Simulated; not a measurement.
Crystal: TiRh.

```xyz
2
Lattice="3.1152 0.0000 0.0000 0.0000 3.1152 0.0000 0.0000 0.0000 3.1152" Properties=species:S:1:pos:R:3 pbc="T T T"
Rh    0.0000    0.0000    0.0000
Ti    1.5576    1.5576    1.5576
```

The cell comes from a database or a generator and needn't be the stable form of this composition.

Base run:

| Property | Result |
| --- | --- |
| Program | unnamed code |
| Functional | LDA |
| Potentials or basis | all-electron LAPW, scalar-relativistic |
| Cutoff | 262 eV (chosen from the basis error) |
| Basis error allowed | 0.001 eV/atom |
| k mesh | 9 × 9 × 9 |
| Occupations | fermi-dirac, width 0.05 eV |
| Spin | no spin polarisation |

Its results: pressure -13.1 GPa.

The run is repeated on the same cell with these changes: functional from LDA to PBE. What comes out?

Pressure -0.9 GPa.

PBE binds less tightly than LDA, so the same cell stands under more pressure.

Wall times with 2 atoms in the input: LDA band structure, 11 s; PBE band structure, 11 s. They ran on one thread of Intel Xeon at 2.7 GHz. This isn't a like-for-like benchmark. The hosts were shared with other jobs. The program was a development build.
